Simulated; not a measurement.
Here is a calculation.

File input.yaml:

```yaml
crystal:
  lattice:
    - [2.842, 0.0, 0.0]
    - [0.0, 2.842, 0.0]
    - [0.0, 0.0, 3.809]
  atoms:
    - { symbol: Rh, position: [0.5, 0.5, 0.5] }
    - { symbol: Nb, position: [0.0, 0.0, 0.0] }
hamiltonian:
  xc: pbe
  pseudopotentials: { kind: paw }
kpoints:
  mp_grid: { grid: [9, 9, 7] }
scf:
  occupations: { method: gaussian, width: 0.012 }
output:
  forces: true
  stress: true
  eigenvalues: true
```

Potentials or basis: built-in PAW.

Command:

```console
$ dft run input.yaml --threads 2 --pin off --max-ram 5632MiB --backend cpu --events-out ev --progress --plain --runs-dir out
```

Q: What does it give for the pressure?

A: 7.2 GPa.

Stress tensor (GPa, compression positive):
```
5.88 0.00 0.00
0.00 5.88 0.00
0.00 0.00 9.99
```

Timing: a run of the PBE single point behind this (2 atoms in its input) took 0.99 s on 2 threads of Arm Neoverse V1, with a peak memory of 0.31 GiB. The host was shared, and the program was a development build.
